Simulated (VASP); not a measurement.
# Ga2AsP (R3m) in VASP: a series of runs

The runs below take Ga2AsP through equation of state, G0W0 quasiparticle levels, with LDA, PBEsol.

Everything below comes from runs of VASP 6.6.1. Logs are shortened: lines on timing, memory, paths and dates and some standing lists are left out, and cuts for length are marked.

**1. The crystal as given**

It takes space group R3m (No. 160, trigonal). Conventional cell: a = 3.890 Å, b = 3.890 Å, c = 19.063 Å, α = 90.00°, β = 90.00°, γ = 120.00°. As (site symmetry 3m) has 4 Ga at 2.40 to 2.43 Å as nearest neighbours. Ga (site symmetry 3m) has 1 P at 2.34 Å and 3 As at 2.40 Å as nearest neighbours. Around Ga (site symmetry 3m) lie 3 P at 2.37 Å and 1 As at 2.43 Å. P (site symmetry 3m) has 4 Ga at 2.34 to 2.37 Å as nearest neighbours.

The cell comes from a database or a generator and needn't be the stable form of this composition.

**2. Equation of state, LDA, 19.98 Å³/atom (a relaxed cell with its volume scaled by 0.96)**

The input, INCAR:

```
ALGO = Normal ; EDIFF = 1E-6
ENCUT = 520 ; ISIF = 2
ISMEAR = 0 ; KPAR = 2
LASPH = T ; LCHARG = F
LREAL = F ; LWAVE = F
NELM = 60 ; PREC = Accurate
SIGMA = 0.02
```

The input, KPOINTS:

```
k-points
0
Gamma
  8 8 8
```

The input, POSCAR:

```
Ga2AsP                                  
1.0
    1.9187034822      1.1077639719      6.2683131995
   -1.9187034822      1.1077639719      6.2683131995
    0.0000000000     -2.2155279438      6.2683131995
  As              Ga              P             
     1     2     1
Direct
     0.8751785045417207    0.8751785045417207    0.8751785045417207
     0.4974362079020317    0.4974362079020317    0.4974362079020317
     0.0024982264345666    0.0024982264345666    0.0024982264345666
     0.3748870711216747    0.3748870711216747    0.3748870711216747
```

Potentials or basis: VASP PAW LDA potentials, release 64 (As, Ga_d, P).

On the command line:

```
> cat potpaw_LDA.64/As/POTCAR potpaw_LDA.64/Ga_d/POTCAR potpaw_LDA.64/P/POTCAR > POTCAR
> mpirun -np 2 vasp_std > vasp.out
```

OUTCAR:

```text
EDIFF = 1E-6
   ENCUT = 520
   ISIF = 2
   ISMEAR = 0
   LASPH = T
   LREAL = F
   NELM = 60
   PREC = Accurate

 ion  position               nearest neighbor table
   1  0.875  0.875  0.875-   2 2.37   2 2.37   2 2.37   3 2.39
   2  0.497  0.497  0.497-   4 2.30   1 2.37   1 2.37   1 2.37
   3  0.002  0.002  0.002-   4 2.33   4 2.33   4 2.33   1 2.39
   4  0.375  0.375  0.375-   2 2.30   3 2.33   3 2.33   3 2.33

  LATTYP: Found a trigonal (rhomboedric) cell.
 ALAT       =     6.6483317033
 COS(alpha) =     0.8334209564

  Lattice vectors:

 A1 = (   1.9187034822,   1.1077639719,   6.2683131995)
 A2 = (  -1.9187034822,   1.1077639719,   6.2683131995)
 A3 = (   0.0000000000,  -2.2155279438,   6.2683131995)

Analysis of symmetry for initial positions (statically):
=====================================================================
 Subroutine PRICEL returns:
 Original cell was already a primitive cell.

 Routine SETGRP: Setting up the symmetry group for a
 trigonal (rhombohedral) supercell.

 Subroutine GETGRP returns: Found  6 space group operations
 (whereof  6 operations were pure point group operations)
 out of a pool of 12 trial point group operations.

The static configuration has the point symmetry C_3v.

Analysis of symmetry for dynamics (positions and initial velocities):
=====================================================================
 Subroutine PRICEL returns:
 Original cell was already a primitive cell.

 Routine SETGRP: Setting up the symmetry group for a
 trigonal (rhombohedral) supercell.

 Subroutine GETGRP returns: Found  6 space group operations
 (whereof  6 operations were pure point group operations)
 out of a pool of 12 trial point group operations.

The dynamic configuration has the point symmetry C_3v.

 Subroutine INISYM returns: Found  6 space group operations
 (whereof  6 operations are pure point group operations),
 and found     1 'primitive' translations

----------------------------------------------------------------------------------------

                                     Primitive cell

  volume of cell :      79.9387

  direct lattice vectors                    reciprocal lattice vectors
     1.918703482  1.107763972  6.268313199     0.260592637  0.150453229  0.053177517
[... 89 lines left out ...]
   NELM   =     60;   NELMIN=  2; NELMDL= -5     # of ELM steps
   EDIFF  = 0.1E-05   stopping-criterion for ELM
   LREAL  =      F    real-space projection
   EDIFFG = 0.1E-04   stopping-criterion for IOM
   NSW    =      0    number of steps for IOM
   IBRION =     -1    ionic relax: 0-MD 1-quasi-New 2-CG
   NFREE  =      0    steps in history (QN), initial steepest desc. (CG)
   ISIF   =      2    stress and relaxation
   ISYM   =      2    0-nonsym 1-usesym 2-fastsym
   POTIM  = 0.5000    time-step for ionic-motion
   TEBEG  =    0.0;   TEEND  =   0.0 temperature during run
   PSTRESS=    0.0 pullay stress
   NELECT =      36.0000    total number of electrons
   NUPDOWN=      -1.0000    fix difference up-down
   EMIN   =  10.00;   EMAX   =-10.00  energy-range for DOS
   EFERMI =   0.00;   METHOD = LEGACY
   ISMEAR =     0;   SIGMA  =   0.02  broadening in eV -4-tet -1-fermi 0-gaus
   EFERMI_NEDOS =   21; number of points for ismear=-14 and -15
   IALGO  =     38    algorithm
   IMIX   =      4    mixing-type and parameters
     AMIX     =   0.40;   BMIX     =  1.00
     AMIX_MAG =   1.60;   BMIX_MAG =  1.00
  volume/ion in A,a.u.               =      19.98       134.86
  Fermi-wavevector in a.u.,A,eV,Ry     =   1.254845  2.371313 21.424213  1.574635
  Thomas-Fermi vector in A             =   2.388630
   LORBIT       =      0    0 simple, 1 ext, 2 COOP (PROOUT), +10 PAW based schemes
   GGA     = CA    functional components
   LHFCALC =     F    Hartree Fock is set to
   AEXX    =    0.0000 exact exchange contribution
   IVDW    =     0    specifies the selected vdW correction
   LEPSILON=     F    determine dielectric tensor
   LRPA    =     F    only Hartree local field effects (RPA)
 non-spin polarized calculation
 Gauss-broadening in eV      SIGMA  =   0.02
  energy-cutoff  :      520.00
  volume of cell :       79.94
 maximum number of plane-waves:      2176
 NGX is ok and might be reduce to    50
   NGX = 25   NGY = 25   NGZ = 25

 number of electron      36.0000002 magnetization

 Free energy of the ion-electron system (eV)
  ---------------------------------------------------
  ext. energy  EPLUGINS =         0.00000000
  ---------------------------------------------------
  free energy    TOTEN  =       -20.01619447 eV

  energy without entropy =      -20.01619447  energy(sigma->0) =      -20.01619447

 E-fermi :   5.0623     XC(G=0): -10.3434

 val. band max:        4.9322009889   @ k =   0.0000   0.0000   0.0000
 cond. band min:       6.0953017983   @ k =   0.5000   0.5000   0.0000
 fundamental gap:      1.1631008093
 Fermi energy:         5.0622637587

 k-point     1 :       0.0000    0.0000    0.0000
  band No.  band energies     occupation
      1     -10.2538      2.00000
      2     -10.1741      2.00000
      3     -10.1741      2.00000
      4     -10.0888      2.00000
      5     -10.0873      2.00000
      6     -10.0873      2.00000
[... 589 lines left out ...]
     21       8.6208      0.00000
     22      10.4269      0.00000

 [... further k-points ...]

------------------------ aborting loop because EDIFF is reached ----------------------------------------

  FORCE on cell =-STRESS in cart. coord.  units (eV):
  Direction    XX          YY          ZZ          XY          YZ          ZX
  --------------------------------------------------------------------------------------
  -------------------------------------------------------------------------------------
  Total        1.8131182      1.8131182      1.8226484      0.0000000      0.0000000     -0.0000000
  in kB       36.3395603     36.3395603     36.5305704      0.0000000      0.0000000     -0.0000000
  external PRESSURE =      36.4032303 kB  Pullay stress =       0.0000000 kB

 VOLUME and BASIS-vectors are now :
 -----------------------------------------------------------------------------
  energy-cutoff  :      520.00
  volume of cell :       79.94
      direct lattice vectors                 reciprocal lattice vectors
     1.918703482  1.107763972  6.268313199     0.260592637  0.150453229  0.053177517
    -1.918703482  1.107763972  6.268313199    -0.260592637  0.150453229  0.053177517
     0.000000000 -2.215527944  6.268313199     0.000000000 -0.300906458  0.053177517

 POSITION                                       TOTAL-FORCE (eV/Angst)
 -----------------------------------------------------------------------------------
      0.00000      0.00000     16.45768         0.000000     -0.000000      0.038644
      0.00000      0.00000      9.35426         0.000000      0.000000     -0.018272
      0.00000      0.00000      0.04698         0.000000      0.000000      0.016522
      0.00000      0.00000      7.04973         0.000000     -0.000000     -0.036894
 -----------------------------------------------------------------------------------
    total drift:                                0.000000     -0.000000      0.000125

  FREE ENERGIE OF THE ION-ELECTRON SYSTEM (eV)
  ---------------------------------------------------
  free  energy   TOTEN  =       -20.0161944715 eV

  energy  without entropy=      -20.0161944715  energy(sigma->0) =      -20.01619447
```

OSZICAR:

```text
N       E                     dE             d eps       ncg     rms          rms(c)
DAV:   1     0.237233083245E+03    0.23723E+03   -0.17978E+04  2930   0.241E+03
DAV:   2     0.644948917132E+01   -0.23078E+03   -0.22590E+03  3050   0.479E+02
DAV:   3    -0.197442432137E+02   -0.26194E+02   -0.25501E+02  3334   0.129E+02
DAV:   4    -0.206024029749E+02   -0.85816E+00   -0.85628E+00  3748   0.248E+01
DAV:   5    -0.206187788075E+02   -0.16376E-01   -0.16368E-01  3480   0.314E+00    0.567E+00
DAV:   6    -0.201209940236E+02    0.49778E+00   -0.84454E-01  4114   0.157E+01    0.336E+00
DAV:   7    -0.200222985810E+02    0.98695E-01   -0.41237E-01  3412   0.431E+00    0.113E+00
DAV:   8    -0.200166407928E+02    0.56578E-02   -0.68885E-02  3744   0.419E+00    0.246E-01
DAV:   9    -0.200161823866E+02    0.45841E-03   -0.79341E-03  3712   0.174E+00    0.969E-02
DAV:  10    -0.200161762440E+02    0.61426E-05   -0.82970E-04  3638   0.337E-01    0.444E-02
DAV:  11    -0.200162017401E+02   -0.25496E-04   -0.17022E-04  4034   0.144E-01    0.141E-02
DAV:  12    -0.200161936336E+02    0.81065E-05   -0.60888E-05  4064   0.107E-01    0.874E-03
DAV:  13    -0.200161946883E+02   -0.10547E-05   -0.66733E-06  3598   0.297E-02    0.217E-03
DAV:  14    -0.200161944715E+02    0.21682E-06   -0.90469E-07  2186   0.133E-02
   1 F= -.20016194E+02 E0= -.20016194E+02  d E =-.189474E-22
```

stdout:

```text
POSCAR found type information on POSCAR AsGaP
 POSCAR found :  3 types and       4 ions
 scaLAPACK will be used
 LDA part: xc-table for (Slater(with rela. corr.)+CA(PZ))
 , standard interpolation
 POSCAR, INCAR and KPOINTS ok, starting setup
 FFT: planning ... GRIDC
 FFT: planning ... GRID_SOFT
 FFT: planning ... GRID
 WAVECAR not read
 entering main loop
```

It took 1.8 min on 2 MPI ranks of AMD EPYC 9R14 (Zen 4), shared host; peak memory 0.31 GiB.

What came out:

```yaml
Free_energy: -20.0162 eV
Pressure: 3.6 GPa
Largest_force: 0.039 eV/Å
Band_gap_on_the_k_mesh: 1.16 eV, indirect (least direct gap 1.23 eV)
```

**3. Equation of state, LDA, 20.40 Å³/atom (a relaxed cell with its volume scaled by 0.98)**

INCAR is that of step 2.

KPOINTS is that of step 2.

Edit POSCAR of step 2 so:

```diff
@@ -2,5 +2,5 @@
 1.0
-    1.9187034822      1.1077639719      6.2683131995
-   -1.9187034822      1.1077639719      6.2683131995
-    0.0000000000     -2.2155279438      6.2683131995
+    1.9319363381      1.1154039649      6.3115443118
+   -1.9319363381      1.1154039649      6.3115443118
+    0.0000000000     -2.2308079297      6.3115443118
   As              Ga              P
```

Potentials or basis: VASP PAW LDA potentials, release 64 (As, Ga_d, P).

On the command line:

```
> cat potpaw_LDA.64/As/POTCAR potpaw_LDA.64/Ga_d/POTCAR potpaw_LDA.64/P/POTCAR > POTCAR
> mpirun -np 2 vasp_std > vasp.out
```

Wall time 1.7 min (2 MPI ranks of AMD EPYC 9R14 (Zen 4), shared host); peak memory 0.33 GiB.

It converged, with:

```
Free energy            : -20.0441 eV
Pressure               : 1.7 GPa
Largest force          : 0.021 eV/Å
Band gap on the k mesh : 1.14 eV, direct
```

**4. Equation of state, LDA, 20.82 Å³/atom**

INCAR is that of step 3.

KPOINTS is that of step 3.

Edit POSCAR of step 3 so:

```diff
@@ -2,5 +2,5 @@
 1.0
-    1.9319363381      1.1154039649      6.3115443118
-   -1.9319363381      1.1154039649      6.3115443118
-    0.0000000000     -2.2308079297      6.3115443118
+    1.9449903580      1.1229407068      6.3541911752
+   -1.9449903580      1.1229407068      6.3541911752
+    0.0000000000     -2.2458814135      6.3541911752
   As              Ga              P
```

On the command line:

```
> cat potpaw_LDA.64/As/POTCAR potpaw_LDA.64/Ga_d/POTCAR potpaw_LDA.64/P/POTCAR > POTCAR
> mpirun -np 2 vasp_std > vasp.out
```

Wall time 100 s (2 MPI ranks of AMD EPYC 9R14 (Zen 4), shared host); peak memory 0.33 GiB.

The run converged. Its results:

```yaml
Free_energy: -20.0529 eV
Pressure: 0.0 GPa
Largest_force: 0.005 eV/Å
Band_gap_on_the_k_mesh: 1.03 eV, direct
```

**5. Equation of state, LDA, 21.23 Å³/atom (a relaxed cell with its volume scaled by 1.02)**

INCAR is that of step 4.

KPOINTS is that of step 4.

Edit POSCAR of step 4 so:

```diff
@@ -2,5 +2,5 @@
 1.0
-    1.9449903580      1.1229407068      6.3541911752
-   -1.9449903580      1.1229407068      6.3541911752
-    0.0000000000     -2.2458814135      6.3541911752
+    1.9578714643      1.1303776169      6.3962731378
+   -1.9578714643      1.1303776169      6.3962731378
+    0.0000000000     -2.2607552338      6.3962731378
   As              Ga              P
```

On the command line:

```
> cat potpaw_LDA.64/As/POTCAR potpaw_LDA.64/Ga_d/POTCAR potpaw_LDA.64/P/POTCAR > POTCAR
> mpirun -np 2 vasp_std > vasp.out
```

It took 93 s on 2 MPI ranks of AMD EPYC 9R14 (Zen 4), shared host; peak memory 0.32 GiB.

The run converged. Its results:

| Quantity | Value |
| --- | --- |
| Free energy | -20.0448 eV |
| Pressure | -1.6 GPa |
| Largest force | 0.011 eV/Å |
| Band gap on the k mesh | 0.89 eV, direct |

**6. Equation of state, LDA, 21.65 Å³/atom (a relaxed cell with its volume scaled by 1.04)**

INCAR is that of step 5.

KPOINTS is that of step 5.

Edit POSCAR of step 5 so:

```diff
@@ -2,5 +2,5 @@
 1.0
-    1.9578714643      1.1303776169      6.3962731378
-   -1.9578714643      1.1303776169      6.3962731378
-    0.0000000000     -2.2607552338      6.3962731378
+    1.9705852716      1.1377179370      6.4378085428
+   -1.9705852716      1.1377179370      6.4378085428
+    0.0000000000     -2.2754358740      6.4378085428
   As              Ga              P
```

Potentials or basis: VASP PAW LDA potentials, release 64 (As, Ga_d, P).

On the command line:

```
> cat potpaw_LDA.64/As/POTCAR potpaw_LDA.64/Ga_d/POTCAR potpaw_LDA.64/P/POTCAR > POTCAR
> mpirun -np 2 vasp_std > vasp.out
```

Run time: 1.9 min. Hardware: 2 MPI ranks of AMD EPYC 9R14 (Zen 4), shared host; peak memory 0.35 GiB.

Results (log left out):

| Quantity | Value |
| --- | --- |
| Free energy | -20.0214 eV |
| Pressure | -3.0 GPa |
| Largest force | 0.025 eV/Å |
| Band gap on the k mesh | 0.76 eV, direct |

**7. Equation of state, LDA**

No new run: the results of the series are fitted here.

What came out:

| Property | Result |
| --- | --- |
| Equilibrium volume | 20.82 Å³/atom |
| Bulk modulus at fixed shape and positions | 82 GPa |
| Pressure derivative of the bulk modulus | 4.6 (rough: it moves with the points fitted) |

Energy against volume, from the lowest point:
```csv
volume (Å³/atom),energy (meV/atom)
19.985,9.18
20.401,2.21
20.817,0.00
21.234,2.04
21.650,7.89
```

Caveat: the cell was scaled at fixed shape and fractional positions, which overstates the stiffness of a crystal with free parameters, most of all of layers and chains.

[end of part 1 of 2]
